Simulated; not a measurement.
## ThIr₂: frozen-core PAW against all-electron methods

```
CELL_PARAMETERS angstrom
0.00000 3.82100 3.82100
3.82100 0.00000 3.82100
3.82100 3.82100 0.00000
ATOMIC_POSITIONS crystal
Th 0.50000 0.50000 0.50000
Th 0.75000 0.75000 0.75000
Ir 0.12500 0.12500 0.12500
Ir 0.62500 0.12500 0.12500
Ir 0.12500 0.12500 0.62500
Ir 0.12500 0.62500 0.12500
```

Atom numbers follow the list: Th1, Th2, Ir3, Ir4, Ir5, Ir6.

The geometry is COD entry 1538761, unchecked; take it as a test cell.

No spin–orbit coupling, which matters for the heavy atoms here.

Levels of theory: DFT, PBE, PAW with the program's default frozen-core files, scalar-relativistic; DFT, PBE, all-electron PAW with datasets made for the crystal, scalar-relativistic; DFT, PBE, all-electron LAPW, scalar-relativistic.

For PAW: a Γ-centred 6×6×6 k mesh, Fermi–Dirac smearing of 0.05 eV, cutoff 420 eV, no spin polarisation. The crystal-made all-electron datasets (AE datasets) take a cutoff of 300 eV at this cell. LAPW targets a basis error of 1 meV/atom. The runs share mesh, smearing and spin set-up. Plane-wave (PAW) pressures include the program's estimate of the Pulay term.

Stress and pressure are positive in compression.

No spin–orbit coupling: at heavy atoms the gradients can be off by tens of per cent for that reason.

In a metal, gradients converge slowly with the k mesh: the values move by tens of per cent from one mesh to another, at times in sign, so only the comparison on one mesh counts.

Levels count from the Fermi level.

| quantity | PAW | AE datasets | LAPW |
| --- | --- | --- | --- |
| pressure (GPa) | 5.62 | 5.61 | 5.61 |
| highest filled level at Γ (eV) | -0.943 | -0.944 | -0.943 |
| lowest empty level at Γ (eV) | 0.371 | 0.372 | 0.372 |
| highest filled level at X (eV) | -0.782 | -0.782 | -0.782 |
| lowest empty level at X (eV) | 0.229 | 0.229 | 0.229 |
| highest filled level at U (eV) | -0.190 | -0.189 | -0.189 |
| lowest empty level at U (eV) | 0.570 | 0.570 | 0.570 |
| field gradient Vzz at Ir3 (10²¹ V/m²) | -20.93 | -20.19 | – |

PAW's pressure differs from the LAPW value by about 0.01 GPa or less.

Cost: 3 timed runs behind this (inputs of 6 atoms) needed 47 s to 3.4 min of wall time each, on 2 threads (processor not recorded). The program was a development build.
